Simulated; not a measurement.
Al2O3: energy along a strain

Al2O3, P-3m1, a = 2.996 Å, c = 7.449 Å. This isn't the usual stable structure of the compound. The program: PBE+D3(BJ), PAW, 420 eV, Γ-centred 12×12×4 mesh on 5 atoms, Gaussian smearing 0.05 eV; no spin polarisation. Cell vectors (Å): 2.996 0.000 0.000; -1.498 2.595 0.000; 0.000 0.000 7.449. The cell is strained by x per cent times the pattern (0 0 0 0 0 1) in the order xx yy zz yz xz xy (engineering shears), with fractional coordinates held. y is the free energy over the start, V0 = 11.583 Å³/atom. Symmetry makes y even in x.

```tsv
x (%)	y (meV/atom)
-4.00	?
-2.00	1.80
0.00	0.00
0.50	0.11
1.00	0.44
1.50	1.01
2.50	2.82
3.00	4.07
3.50	5.54
```

Fit y = c2 x² + c4 x⁴ to the other rows, get the stiffness along the pattern, and predict the missing energy.

Least squares on the rows shown. y = 0.4493 x² + 0.0002579 x⁴. The clamped-ion stiffness p·C·p = 2 × 4.493 eV × 160.2 / 11.583 Å³ = 124 GPa, which is C66 in these axes. At x = -4.00 the fit asked for gives 7.25 meV/atom. The run gave 7.24 meV/atom, so the fit is 0.01 meV/atom too high, a small miss on the scale of the series.

Cost: 9 runs of about 1.9 core-minutes in all, on Arm Neoverse V2 (shared hosts).